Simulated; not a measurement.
**Al2O3: the effect of functional**

Crystal: Al2O3.

```
CELL_PARAMETERS angstrom
2.88432 0.00000 0.00000
-1.44216 2.49790 0.00000
0.00000 0.00000 9.33675
ATOMIC_POSITIONS crystal
Al 0.00000 0.00000 0.85001
Al 0.00000 0.00000 0.14999
O 0.33333 0.66667 0.77768
O 0.66667 0.33333 0.00000
O 0.33333 0.66667 0.22232
```

Measurements of this composition are mostly on another form, of space group No. 167.

Alike in all runs:

| Quantity | Value |
| --- | --- |
| Program | unnamed code |
| Task | band structure |
| Potentials or basis | all-electron LAPW, scalar-relativistic |
| Basis error allowed | 0.002 eV/atom |
| k mesh | 11 × 11 × 3 |
| Occupations | fermi-dirac, width 0.05 eV |
| Spin | no spin polarisation |

```tsv
functional	cutoff	gap on the mesh (eV)	pressure (GPa)	largest force (eV/Å)
PBEsol	405 eV (chosen from the basis error)	?	?	?
LDA	406 eV (chosen from the basis error)	4.78	-6.8	0.49
r2SCAN	406 eV (chosen from the basis error)	5.65	-4.5	0.38
```

Question: What does the run with functional PBEsol give?

Answer: gap on the mesh 4.77 eV; pressure -2.9 GPa; largest force 0.14 eV/Å.

Wall-clock times with 5 atoms in the input: LDA band structure, 28 s; PBEsol band structure, 29 s; r2SCAN band structure, 33 s. They ran on 4 threads of Intel Xeon at 2.5 GHz (Skylake/Cascade Lake). Each time covers all that its run computed. The hosts were shared, and the program was a development build.
